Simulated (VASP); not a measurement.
Ga2Cu:

```
Ga Cu
1.0
     2.83000    0.00000    0.00000
     0.00000    2.83000    0.00000
     0.00000    0.00000    5.83900
Ga Cu
2 1
Direct
  0.50000 0.50000 0.70500
  0.50000 0.50000 0.29500
  0.00000 0.00000 0.00000
```

* Program: VASP 6.6.1
* Task: single point
* Functional: LDA
* Potentials or basis: VASP PAW LDA potentials, release 64 (Ga_d, Cu)
* Cutoff: 900 eV
* k mesh: 12 × 12 × 6
* Occupations: fermi-dirac, width 0.05 eV
* Spin: no spin polarisation

On this cell: pressure -6.7 GPa; largest force 1.081 eV/Å; band gap on the k mesh none (metal or under the smearing width).

The same run follows on a disturbed copy (grid = ENCUT=900 k=12x12x6 ISMEAR=-1 SIGMA=0.05 PREC=Accurate EDIFF=1e-08 LREAL=False ADDGRID=False LASPH=True; atoms moved at random, drawn with an rms of 0.1 Å):

```
CELL_PARAMETERS angstrom
2.83000 0.00000 0.00000
0.00000 2.83000 0.00000
0.00000 0.00000 5.83900
ATOMIC_POSITIONS crystal
Ga 0.53680 0.54703 0.70766
Ga 0.54147 0.47765 0.30052
Cu 0.00271 0.98029 0.98565
```

Q: What does the disturbed cell give?

A: The energy (extrapolated to zero smearing) moves by +23.4 meV/atom; pressure -5.8 GPa; largest force 1.311 eV/Å; band gap on the k mesh none (metal or under the smearing width).

Forces in eV/Å, atoms in the order of the input:
```
Ga  -0.170 -0.208  0.778
Ga  -0.048 -0.074 -1.308
Cu   0.218  0.282  0.530
```

Stress tensor (GPa, compression positive):
```
-6.80  0.41  0.61
 0.41 -6.85  1.50
 0.61  1.50 -3.65
```

Caveats: forces of over 1 eV/Å show positions far from the minimum, so gaps and moduli don't describe the material at rest (some runs).

Run times: of two timed runs behind this (LDA single point; inputs of 3 atoms), the shorter needed 5.2 min of wall time and the longer 20 min, on one MPI rank of Intel Xeon Platinum 8488C (Sapphire Rapids). Launch command: `mpirun -np 1 vasp_std > vasp.out`. The hosts were shared with other jobs.
